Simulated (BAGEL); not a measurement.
# C5H6 (cyclopentadiene): PBE0/6-31G(d) (density fitting with cc-pvqz-jkfit, spherical functions)

Aim: the energy change on altering one bond length of C5H6 (cyclopentadiene) at PBE0/6-31G* (density fitting with cc-pvqz-jkfit, spherical functions), from 2 runs. 

The calculation is run with BAGEL 1.2.2.

1 further run of the same task is left out (set aside as unsound or not needed).

**Experimental background.**

NIST CCCBDB quotes, for the gas: dipole moment 0.42 D.

The results are compared with them further down.

## Step 1: The system as given

C5H6 has 11 atoms, charge 0, and is taken as a singlet. SMILES: `C1=CCC=C1`. Geometry: relaxed at PBE0-D4/def2-TZVP.

Bond lengths: C1–C2 1.342 Å, C2–C3 1.493 Å, C3–C4 1.493 Å, C1–C5 1.460 Å, C4–C5 1.342 Å, C1–H6 1.082 Å, C2–H7 1.081 Å, C3–H8 1.098 Å, C3–H9 1.098 Å, C4–H10 1.081 Å, C5–H11 1.082 Å. Some angles: C1–C2–C3 109.1°, C2–C1–C5 109.2°, C2–C3–C4 103.4°, C3–C4–C5 109.1°, C1–C5–C4 109.2°, C1–C2–H7 126.8°, C3–C2–H7 124.1°, C2–C1–H6 126.1°, C5–C1–H6 124.7°, C2–C3–H8 112.0°.

## Step 2: The energy at PBE0/6-31G(d) (density fitting with cc-pvqz-jkfit, spherical functions)

Contents of job.json:

```json
{ "bagel" : [

{
  "title" : "molecule",
  "basis" : "6-31gs.json",
  "df_basis" : "cc-pvqz-jkfit",
  "angstrom" : true,
  "geometry" : [
    { "atom" : "C", "xyz" : [      -1.190900,       0.435600,      -0.253200 ] },
    { "atom" : "C", "xyz" : [      -0.728000,       0.015400,       0.934400 ] },
    { "atom" : "C", "xyz" : [       0.696000,      -0.404800,       0.781800 ] },
    { "atom" : "C", "xyz" : [       0.975900,      -0.162000,      -0.664000 ] },
    { "atom" : "C", "xyz" : [      -0.129400,       0.325400,      -1.248800 ] },
    { "atom" : "H", "xyz" : [      -2.189500,       0.800700,      -0.455900 ] },
    { "atom" : "H", "xyz" : [      -1.275300,      -0.023600,       1.866100 ] },
    { "atom" : "H", "xyz" : [       0.845500,      -1.456900,       1.058000 ] },
    { "atom" : "H", "xyz" : [       1.366100,       0.173100,       1.432000 ] },
    { "atom" : "H", "xyz" : [       1.927600,      -0.357200,      -1.138600 ] },
    { "atom" : "H", "xyz" : [      -0.232600,       0.597500,      -2.291400 ] }
  ]
},

{
  "title" : "ks",
  "xc_func" : "pbe0"
},

{
  "title" : "print",
  "file" : "orbitals.molden",
  "orbitals" : true
}

]}
```

The basis set 6-31G* is read from a file made from the Basis Set Exchange's data (not shown).

Run with:

```sh
BAGEL_NUM_THREADS=1 BAGEL job.json > job.out
```

The program printed:

```text
* using 1 threads per process

  ===============================================================
  ===============================================================

  *** Geometry ***

  { "atom" : "C", "xyz" : [     -2.250475,      0.823165,     -0.478479 ] },
  { "atom" : "C", "xyz" : [     -1.375721,      0.029102,      1.765760 ] },
  { "atom" : "C", "xyz" : [      1.315249,     -0.764961,      1.477388 ] },
  { "atom" : "C", "xyz" : [      1.844184,     -0.306136,     -1.254778 ] },
  { "atom" : "C", "xyz" : [     -0.244531,      0.614917,     -2.359890 ] },
  { "atom" : "H", "xyz" : [     -4.137555,      1.513104,     -0.861526 ] },
  { "atom" : "H", "xyz" : [     -2.409968,     -0.044598,      3.526418 ] },
  { "atom" : "H", "xyz" : [      1.597763,     -2.753142,      1.999330 ] },
  { "atom" : "H", "xyz" : [      2.581555,      0.327112,      2.706088 ] },
  { "atom" : "H", "xyz" : [      3.642636,     -0.675010,     -2.151642 ] },
  { "atom" : "H", "xyz" : [     -0.439550,      1.129111,     -4.330118 ] },

  Number of auxiliary basis functions:      836

  Since a DF basis is specified, we compute 2- and 3-index integrals:
    o Being stored without compression. Storage requirement is 0.045 GB

  Number of basis functions:       82
  Number of electrons      :       36

    * METHOD: MOLECULE                             0.70

  *** Kohn-Sham DFT ***

    * Removing 22807 points whose weight is below 1.00e-10
    * Grid points: 141159

  === Nuclear Repulsion ===
   157.4139123240

       - DIIS with orbital gradients will be used.

  === KS iteration (pbe0 / 6-31gs.json) ===
      0       -160.13472132          0.17895589           0.69
      1       -164.31404361          0.11681804           0.56
      2       -168.15191283          0.18934977           0.60
      3       -187.26383840          0.11840255           0.54
      4       -189.18396920          0.09885602           0.59
      5       -191.89111462          0.06843711           0.59
      6       -192.56330596          0.05517456           0.58
      7       -193.45389861          0.03000392           0.66
      8       -193.85531974          0.00312843           0.56
      9       -193.85997254          0.00050227           0.50
     10       -193.86011302          0.00012441           0.65
     11       -193.86011923          0.00006717           0.51
     12       -193.86012112          0.00001127           0.58
     13       -193.86012112          0.00001164           0.63
     14       -193.86012118          0.00000191           0.47
     15       -193.86012118          0.00000112           0.50
     16       -193.86012118          0.00000021           0.53
     17       -193.86012118          0.00000026           0.51
     18       -193.86012118          0.00000002           0.55
     19       -193.86012118          0.00000001           0.46
    * SCF iteration converged.

    * Permanent dipole moment:
           (   -0.117193,     0.068118,    -0.132515) a.u.

    * METHOD: KS                                  12.32

    * METHOD: PRINT                                0.01

  ===============================================================
```

Run time: 14 s. Hardware: 1 thread of Intel Xeon 6975P-C (Granite Rapids), shared host; peak memory 0.54 GiB.

## Step 3: The distorted shape

Contents of input.json:

```json
{ "bagel": [

{
  "title": "molecule",
  "basis": "6-31gs.json",
  "df_basis": "cc-pvqz-jkfit",
  "angstrom": "true",
  "geometry": [
    { "atom": "C", "xyz": [      -1.175422,       0.394790,      -0.096830 ] },
    { "atom": "C", "xyz": [      -0.712522,      -0.025410,       1.090770 ] },
    { "atom": "C", "xyz": [       0.711478,      -0.445610,       0.938170 ] },
    { "atom": "C", "xyz": [       0.991378,      -0.202810,      -0.507630 ] },
    { "atom": "C", "xyz": [      -0.113922,       0.284590,      -1.092430 ] },
    { "atom": "H", "xyz": [      -2.174022,       0.759890,      -0.299530 ] },
    { "atom": "H", "xyz": [      -1.259822,      -0.064410,       2.022470 ] },
    { "atom": "H", "xyz": [       0.860978,      -1.497710,       1.214370 ] },
    { "atom": "H", "xyz": [       1.381578,       0.132290,       1.588370 ] },
    { "atom": "H", "xyz": [       1.943078,      -0.398010,      -0.982230 ] },
    { "atom": "H", "xyz": [      -0.232600,       0.597500,      -2.291400 ] }
  ]
},

{
  "title": "ks",
  "xc_func": "pbe0"
},

{
  "title": "print",
  "file": "orbitals.molden",
  "orbitals": "true"
}

]}
```

The basis set 6-31G* is read from a file made from the Basis Set Exchange's data (not shown).

Run with:

```sh
BAGEL_NUM_THREADS=1 BAGEL input.json > input.out
```

The program printed:

```text
* using 1 threads per process

  ===============================================================
  ===============================================================

  *** Geometry ***

  { "atom" : "C", "xyz" : [     -2.221226,      0.746045,     -0.182982 ] },
  { "atom" : "C", "xyz" : [     -1.346471,     -0.048018,      2.061257 ] },
  { "atom" : "C", "xyz" : [      1.344499,     -0.842081,      1.772884 ] },
  { "atom" : "C", "xyz" : [      1.873433,     -0.383255,     -0.959282 ] },
  { "atom" : "C", "xyz" : [     -0.215281,      0.537797,     -2.064394 ] },
  { "atom" : "H", "xyz" : [     -4.108306,      1.435984,     -0.566030 ] },
  { "atom" : "H", "xyz" : [     -2.380719,     -0.121717,      3.821914 ] },
  { "atom" : "H", "xyz" : [      1.627013,     -2.830262,      2.294827 ] },
  { "atom" : "H", "xyz" : [      2.610804,      0.249992,      3.001584 ] },
  { "atom" : "H", "xyz" : [      3.671885,     -0.752130,     -1.856146 ] },
  { "atom" : "H", "xyz" : [     -0.439550,      1.129111,     -4.330118 ] },

  Number of auxiliary basis functions:      836

  Since a DF basis is specified, we compute 2- and 3-index integrals:
    o Being stored without compression. Storage requirement is 0.045 GB

  Number of basis functions:       82
  Number of electrons      :       36

    * METHOD: MOLECULE                             0.71

  *** Kohn-Sham DFT ***

    * Removing 22622 points whose weight is below 1.00e-10
    * Grid points: 141344

  === Nuclear Repulsion ===
   156.7457528925

       - DIIS with orbital gradients will be used.

  === KS iteration (pbe0 / 6-31gs.json) ===
      0       -160.12445114          0.17870375           0.61
      1       -164.24407861          0.11656686           0.46
      2       -168.36303857          0.18794358           0.62
      3       -187.58546327          0.11334310           0.52
      4       -189.13407220          0.09896273           0.46
      5       -191.83931300          0.06889998           0.50
      6       -192.49225115          0.05641927           0.46
      7       -193.35186394          0.03299870           0.47
      8       -193.84332154          0.00293505           0.48
      9       -193.84704508          0.00096742           0.56
     10       -193.84742668          0.00046095           0.46
     11       -193.84752381          0.00008759           0.47
     12       -193.84752692          0.00004454           0.52
     13       -193.84752780          0.00000423           0.46
     14       -193.84752781          0.00000316           0.49
     15       -193.84752781          0.00000181           0.67
     16       -193.84752781          0.00000060           0.48
     17       -193.84752781          0.00000031           0.58
     18       -193.84752781          0.00000021           0.48
     19       -193.84752781          0.00000004           0.55
     20       -193.84752781          0.00000001           0.50
    * SCF iteration converged.

    * Permanent dipole moment:
           (   -0.119278,     0.079035,    -0.177113) a.u.

    * METHOD: KS                                  11.58

    * METHOD: PRINT                                0.02

  ===============================================================
```

Run time: 13 s. Hardware: 1 thread of Intel Xeon 6975P-C (Granite Rapids), shared host; peak memory 0.54 GiB.

## Step 4: Summary of results

Level: PBE0/6-31G* (density fitting with cc-pvqz-jkfit, spherical functions).

```
                                                          quantity          value
                                         first shape: total energy  -193.86012 Eh
                                        first shape: dipole moment         0.48 D
                                          first shape: HOMO energy       -6.04 eV
                                          first shape: LUMO energy       -0.07 eV
                                        first shape: HOMO–LUMO gap        5.97 eV
                                     distorted shape: total energy  -193.84753 Eh
                                    distorted shape: dipole moment         0.58 D
                                      distorted shape: HOMO energy       -6.07 eV
                                      distorted shape: LUMO energy       -0.09 eV
                                    distorted shape: HOMO–LUMO gap        5.98 eV
energy change with the C5–H11 bond stretched from 1.082 to 1.245 Å       0.343 eV
```

What this shows: With the C5–H11 bond stretched from 1.082 to 1.245 Å the energy rises by 0.34 eV (33.1 kJ/mol). The first shape isn't relaxed at this level, so the change isn't measured from a minimum. Experiment gives 0.42 D for the dipole moment (NIST CCCBDB), so the computed value is 0.06 D (15 %) too high.
